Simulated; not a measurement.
**GaCuSe2: convergence with scf exx energy threshold**

Input of the first run (scf exx energy threshold 0.01); the others differ in this setting and in those tied to it:

Contents of input.yaml:

```yaml
crystal:
  lattice:
    - [3.774416, 0.0, 0.0]
    - [0.0, 3.774416, 0.0]
    - [0.0, 0.0, 5.265891]
  atoms:
    - { symbol: Se, position: [0.5, 0.5, 0.0] }
    - { symbol: Se, position: [0.0, 0.0, 0.5] }
    - { symbol: Ga, position: [0.5, 0.5, 0.5] }
    - { symbol: Cu, position: [0.0, 0.0, 0.0] }
hamiltonian:
  xc: hse06
  pseudopotentials: { kind: paw }
kpoints:
  mp_grid: { grid: [4, 4, 3] }
scf:
  occupations: { method: fermi_dirac, width: 0.05 }
  exx: { energy_threshold: 0.01 }
output:
  forces: true
  stress: true
  eigenvalues: true
```

Potentials or basis: built-in PAW.

The run is started by

```sh
$ dft run input.yaml --threads 2 --pin off --max-ram 5632MiB --backend cpu --events-out ev --progress --plain --runs-dir out
```

Measurements of this composition are mostly on another form, of space group No. 122.

Hardware: 2 threads of Arm Neoverse V2, with other jobs on the host.

```csv
scf exx energy threshold,"energy less the tightest run, at zero smearing (meV/atom)",SCF cycles,CPU time (s),peak memory (GiB)
0.01,0.00,28,50,1.3
0.001,0.00,28,51,1.3
0.0001,0.00,28,51,1.3
1e-05,0.00,29,49,1.3
1e-06,0.00,33,53,1.3
1e-07,0.00,35,54,1.3
```

Against the tightest run, the energy stays within 1 meV/atom from 0.01 on. The tightest run that finished is the yardstick and may itself not be fully converged.

Caveat, for the tightest run too: the k mesh is coarse (spacing up to 0.42 Å⁻¹), so the values aren't converged, least of all with exact exchange; the run has no spin polarisation.
